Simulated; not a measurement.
**NiH2O2: tuning algorithm**

Input of the first run (algorithm auto); the others differ in this setting and in those tied to it:

input.yaml

```yaml
crystal:
  lattice:
    - [3.1268, 0.0, 0.0]
    - [-1.5634, 2.7078882326, 0.0]
    - [0.0, 0.0, 4.606]
  atoms:
    - { symbol: Ni, position: [0.013597, 0.017482, 0.006199], spin: 1.0 }
    - { symbol: O, position: [0.669433, 0.333054, 0.776496] }
    - { symbol: O, position: [0.343825, 0.676716, 0.208343] }
    - { symbol: H, position: [0.653348, 0.329928, 0.556748] }
    - { symbol: H, position: [0.341177, 0.663815, 0.44521] }
hamiltonian:
  xc: pbe
  pseudopotentials: { kind: nc, accuracy: standard }
magnetization:
  spin_polarized: true
kpoints:
  mp_grid: { grid: [7, 7, 4] }
scf:
  occupations: { method: fermi_dirac, width: 0.1 }
  algorithm: auto
output:
  forces: true
  stress: true
  eigenvalues: true
```

Potentials or basis: PseudoDojo standard (PBE files).

The run is started by

```sh
$ dft run input.yaml --threads 16 --pin off --max-ram 65536MiB --backend cpu --events-out ev --progress --plain --runs-dir out
```

The cell isn't the ideal one: atoms moved at random, drawn with an rms of 0.05 Å.

Hardware: 16 threads of Arm Neoverse N1.

| algorithm | energy less the last converged row (meV/atom) | SCF cycles | wall time (s) | peak memory (GiB) |
| --- | --- | --- | --- | --- |
| auto | 0.00 | 15 | 13 | 1.1 |
| density_mixing | 0.00 | 15 | 13 | 1.1 |
| direct_min | 0.00 | 14 | 39 | 1.9 |

Fastest here: auto (13 s), level within noise with density_mixing; slowest of those that converged: direct_min (39 s). These are single runs, one after another on one machine, so differences under about a fifth mean little.

Caveat: odd divisions of the mesh miss points on the zone boundary, where band edges often lie, so the gap on the mesh can be too wide; a cell with one magnetic atom can't hold antiferromagnetic order, which such compounds often take.
